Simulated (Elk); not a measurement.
## Band table of Sb

```
Sb
1.0
    -1.87134    1.87134    1.87134
     1.87134   -1.87134    1.87134
     1.87134    1.87134   -1.87134
Sb
1
Direct
  0.00000 0.00000 0.00000
```

Structure from Materials Project entry mp-7761 (possibly hypothetical), not relaxed further.

No spin–orbit coupling, which matters for the heavy atoms here.

Computed with DFT, PBE, all-electron APW+lo, Dirac cores, scalar-relativistic bands (Elk 11.2.3 with local patches).

Numerical set-up: a Γ-centred 12×12×12 k mesh, Fermi–Dirac smearing of 0.0816 eV, R·Kmax = 8 on the mean sphere radius, lmax = 10, no spin polarisation; no run of a second program bears this one out, and levels, gaps and moments can depend on Elk's basis and start.

Path points, in fractions of the reciprocal vectors: Γ (0.000, 0.000, 0.000), H (0.500, -0.500, 0.500), N (0.000, 0.000, 0.500), P (0.250, 0.250, 0.250). Levels in eV from the Fermi level; bands 6 to 12, counted from the lowest band of the run. The gap is zero.

```
# k(1/Å) point b6 b7 b8 b9 b10 b11 b12
0.000 Γ -13.08 5.69 5.69 5.69 11.38 11.38 11.38
0.084 - -13.05 5.53 5.59 5.59 11.15 11.15 11.40
0.168 - -12.97 5.11 5.30 5.30 10.83 10.87 10.87
0.252 - -12.84 4.52 4.86 4.86 9.95 10.73 10.73
0.336 - -12.65 3.84 4.32 4.32 9.13 10.74 10.74
0.420 - -12.41 3.14 3.72 3.72 8.36 10.88 10.88
0.504 - -12.12 2.44 3.09 3.09 7.64 11.12 11.12
0.588 - -11.77 1.77 2.46 2.46 6.98 11.46 11.46
0.672 - -11.38 1.14 1.85 1.85 6.37 11.87 11.87
0.755 - -10.93 0.56 1.27 1.27 5.81 12.36 12.36
0.839 - -10.44 0.02 0.72 0.72 5.30 12.91 12.91
0.923 - -9.91 -0.46 0.21 0.21 4.84 11.78 13.52
1.007 - -9.34 -0.89 -0.26 -0.26 4.43 10.40 14.20
1.091 - -8.73 -1.25 -0.68 -0.68 4.07 9.04 14.93
1.175 - -8.11 -1.56 -1.04 -1.04 3.76 7.74 15.71
1.259 - -7.49 -1.80 -1.36 -1.36 3.50 6.52 16.46
1.343 - -6.88 -1.97 -1.61 -1.61 3.29 5.40 17.20
1.427 - -6.33 -2.07 -1.82 -1.82 3.12 4.42 17.99
1.511 - -5.89 -2.10 -1.96 -1.96 3.01 3.63 18.81
1.595 - -5.59 -2.09 -2.05 -2.05 2.93 3.10 19.60
1.679 H -5.49 -2.08 -2.08 -2.08 2.91 2.91 20.03
1.764 - -5.59 -2.18 -2.05 -1.97 2.98 3.06 19.44
1.848 - -5.86 -2.45 -1.96 -1.66 3.18 3.48 18.16
1.933 - -6.21 -2.82 -1.81 -1.25 3.53 4.11 16.83
2.018 - -6.60 -3.24 -1.61 -0.78 4.01 4.88 15.53
2.103 - -6.99 -3.67 -1.35 -0.29 4.62 5.76 14.28
2.188 - -7.37 -4.08 -1.04 0.20 5.35 6.73 13.10
2.272 - -7.71 -4.46 -0.69 0.69 6.18 7.78 11.98
2.357 - -8.01 -4.80 -0.29 1.19 7.03 8.89 10.93
2.442 - -8.27 -5.09 0.13 1.70 7.78 9.96 10.07
2.527 - -8.48 -5.34 0.57 2.23 8.08 9.08 11.15
2.612 - -8.65 -5.53 0.99 2.75 7.79 8.31 11.80
2.696 - -8.77 -5.67 1.36 3.25 7.26 7.69 12.83
2.781 - -8.85 -5.75 1.63 3.66 6.80 7.28 13.90
2.866 N -8.87 -5.78 1.73 3.83 6.60 7.13 14.48
2.951 - -9.04 -5.56 1.76 3.85 6.62 7.15 14.32
3.035 - -9.43 -5.00 1.86 3.91 6.70 7.22 13.92
3.120 - -9.92 -4.25 2.01 4.01 6.82 7.34 13.45
3.205 - -10.43 -3.38 2.23 4.14 6.99 7.50 12.98
3.290 - -10.91 -2.43 2.50 4.31 7.21 7.71 12.55
3.375 - -11.35 -1.42 2.82 4.50 7.48 7.96 12.17
3.459 - -11.75 -0.36 3.19 4.70 7.81 8.27 11.87
3.544 - -12.10 0.72 3.60 4.92 8.20 8.62 11.66
3.629 - -12.40 1.82 4.04 5.12 8.65 9.02 11.55
3.714 - -12.64 2.91 4.49 5.31 9.17 9.47 11.55
3.799 - -12.83 3.93 4.93 5.47 9.76 9.96 11.65
3.883 - -12.97 4.82 5.31 5.59 10.41 10.50 11.88
3.968 - -13.05 5.45 5.59 5.66 11.05 11.06 11.53
4.053 Γ -13.08 5.69 5.69 5.69 11.38 11.38 11.38
4.138 - -13.05 5.43 5.63 5.63 11.03 11.03 11.56
4.224 - -12.97 4.76 5.46 5.46 10.45 10.45 11.90
4.310 - -12.83 3.89 5.15 5.15 9.98 9.98 12.18
4.395 - -12.64 2.95 4.69 4.69 9.73 9.73 12.41
4.481 - -12.39 1.98 4.11 4.11 9.69 9.69 12.64
4.566 - -12.08 1.04 3.44 3.44 9.83 9.83 12.88
4.652 - -11.73 0.15 2.74 2.74 10.10 10.10 13.17
4.737 - -11.32 -0.70 2.02 2.02 10.49 10.49 13.49
4.823 - -10.87 -1.47 1.33 1.33 10.97 10.97 13.86
4.908 - -10.38 -2.17 0.65 0.65 11.51 11.51 14.27
4.994 - -9.86 -2.78 0.01 0.01 12.13 12.13 14.72
5.079 - -9.33 -3.28 -0.59 -0.59 12.80 12.80 15.22
5.165 - -8.82 -3.65 -1.14 -1.14 13.51 13.51 15.74
5.250 - -8.38 -3.82 -1.65 -1.65 14.26 14.26 16.25
5.336 - -8.05 -3.77 -2.12 -2.12 15.01 15.01 16.67
5.421 - -7.87 -3.45 -2.53 -2.53 15.71 15.71 16.78
5.507 P -7.83 -2.88 -2.88 -2.88 16.27 16.27 16.27
5.592 - -7.86 -3.19 -3.19 -2.14 15.22 16.44 16.44
5.678 - -7.92 -3.44 -3.44 -1.26 13.95 15.89 15.89
5.763 - -7.98 -3.63 -3.63 -0.30 12.63 14.80 14.80
5.849 - -8.01 -3.77 -3.77 0.72 11.33 13.57 13.57
5.934 - -8.02 -3.86 -3.86 1.75 10.13 12.34 12.34
6.020 - -7.99 -3.89 -3.89 2.71 9.09 11.14 11.14
6.105 - -7.91 -3.86 -3.86 3.42 8.40 10.00 10.00
6.191 - -7.79 -3.79 -3.79 3.61 8.35 8.91 8.91
6.277 - -7.62 -3.66 -3.66 3.18 7.88 7.88 9.02
6.362 - -7.41 -3.49 -3.49 2.43 6.91 6.91 10.14
6.448 - -7.16 -3.28 -3.28 1.57 6.01 6.01 11.48
6.533 - -6.86 -3.04 -3.04 0.70 5.19 5.19 12.95
6.619 - -6.53 -2.78 -2.78 -0.12 4.46 4.46 14.51
6.704 - -6.18 -2.53 -2.53 -0.86 3.83 3.83 16.13
6.790 - -5.85 -2.30 -2.30 -1.49 3.34 3.34 17.78
6.875 - -5.59 -2.14 -2.14 -1.92 3.02 3.02 19.34
6.961 H -5.49 -2.08 -2.08 -2.08 2.91 2.91 20.03
8.415 P -7.83 -2.88 -2.88 -2.88 16.27 16.27 16.27
8.499 - -7.86 -3.42 -2.80 -2.30 15.50 15.81 16.91
8.582 - -7.96 -3.91 -2.54 -1.66 14.62 14.74 17.29
8.666 - -8.11 -4.34 -2.14 -0.98 13.45 13.62 16.86
8.750 - -8.27 -4.72 -1.62 -0.25 12.14 12.53 16.15
8.834 - -8.43 -5.04 -1.01 0.51 10.85 11.41 15.60
8.918 - -8.58 -5.31 -0.34 1.31 9.64 10.29 15.18
9.002 - -8.70 -5.51 0.35 2.11 8.52 9.21 14.87
9.086 - -8.79 -5.66 1.01 2.89 7.56 8.23 14.65
9.170 - -8.85 -5.75 1.52 3.54 6.87 7.46 14.53
9.254 N -8.87 -5.78 1.73 3.83 6.60 7.13 14.48
```

The Elk run behind this took 38 s on one thread of Arm Neoverse N1. Command: `OMP_NUM_THREADS=1 elk`. The host was shared with other jobs.
